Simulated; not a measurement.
GeSe:

```
Se Ge
1.0
    10.79000    0.00000    0.00000
     0.00000    3.82000    0.00000
     0.00000    0.00000    4.38000
Se Ge
4 4
Direct
  0.14800 0.25000 0.50300
  0.64800 0.25000 0.99700
  0.35200 0.75000 0.00300
  0.85200 0.75000 0.49700
  0.87900 0.25000 0.10600
  0.37900 0.25000 0.39400
  0.62100 0.75000 0.60600
  0.12100 0.75000 0.89400
```

| Quantity | Value |
| --- | --- |
| Program | unnamed code |
| Task | relaxation of cell and atoms |
| Functional | PBE |
| Potentials or basis | built-in PAW |
| Cutoff | 420 eV (not typed: the program's choice for these potentials) |
| k mesh | 3 × 7 × 6 |
| Occupations | fermi-dirac, width 0.05 eV |
| Spin | no spin polarisation |

At the start: volume 22.57 Å³/atom.

How do energy, volume and symmetry change on relaxing?

It ends after 7 steps and the volume is 24.56 Å³/atom (+8.8 %); space group Pnma (No. 62, to 0.05 Å).

The path:
```csv
step,energy change (eV),largest force (eV/Å),volume (Å³)
1,0.0000,0.2518,180.53
2,-0.0815,0.0918,204.92
3,-0.1204,0.0539,198.17
4,-0.1231,0.0174,196.10
5,-0.1233,0.0292,196.32
6,-0.1237,0.0041,196.49
7,-0.1259,0.0039,196.49
```

Final structure:
```xyz
8
Lattice="11.1899 0.0000 0.0000 0.0000 3.8817 0.0000 0.0000 0.0000 4.5237" Properties=species:S:1:pos:R:3 pbc="T T T"
Se    1.6494    0.9704    2.2554
Se    7.2443    0.9704    4.5302
Se    3.9455    2.9113   -0.0065
Se    9.5405    2.9113    2.2683
Ge    9.7732    0.9704    0.5469
Ge    4.1783    0.9704    1.7150
Ge    7.0116    2.9113    2.8087
Ge    1.4166    2.9113    3.9768
```

Caveat: the plane-wave basis is chosen anew once the cell has moved, so the energies of steps on either side of that aren't comparable.

Cost: the PBE cell relaxation behind this (8 atoms in its input) needed 38 s on 4 threads of Intel Xeon Platinum 8375C (Ice Lake), with a peak memory of 0.89 GiB. Launch command: `dft run input.yaml --threads 4 --pin off --max-ram 11264MiB --backend cpu --events-out ev --progress --plain --runs-dir out`. The host was shared with other jobs. The program was a development build.
